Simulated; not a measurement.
The calculation used an electronic-structure code, DFT PBE, scalar-relativistic, plane waves, PAW. Settings: cutoff 420 eV, Γ-centred meshes spaced at most about 0.3 Å⁻¹, and about 0.25 Å⁻¹ or finer for metals (2π included), Gaussian smearing. No spin polarisation.

These are static total energies at zero pressure.

Compare these two cells of BeAu, each relaxed at this level.

A. Space group Fm-3m (No. 225), cubic, a = 4.855 Å. Be has 6 Au at 2.43 Å; around Au lie 6 Be at 2.43 Å.

B. Space group P4_2/mmc (No. 131), tetragonal, a = 2.745 Å, c = 8.005 Å. Be has 4 Au at 2.43 Å and 4 Be at 2.75 Å; around Au lie 4 Be at 2.43 Å and 4 Au at 2.75 Å.

Question: Which form is favoured at zero pressure, and by what margin per atom?

Answer: A is lower, by 173 meV/atom. A has the rock salt type, space group Fm-3m (No. 225), 14.3 Å³/atom and no gap on its mesh; B has space group P4_2/mmc (No. 131), 15.1 Å³/atom and no gap. Counting all near atoms (those within 1.25 times the shortest distance at each site; a plus sign parts nearer from farther groups), A has Be 6, Au 6 and B has Be 4+4, Au 4+4. The denser one is the lower, and pressure would at first widen the difference. Even the lower one lies +0.10 eV/atom against the reference forms of the elements (uncorrected), so neither is stable at this level. Both come from invented guesses. The lowest form computed isn't among them: it has the FeSi (B20) type, space group P2_13 (No. 198), 13.1 Å³/atom, is reached from a Materials Project cell and lies 244 meV/atom below the best shown.

These runs have no spin–orbit coupling, which can matter for Au. Cells relaxed within their symmetry can be saddle points. Some candidate types were left out of the draw beforehand, so a known form may be missing.
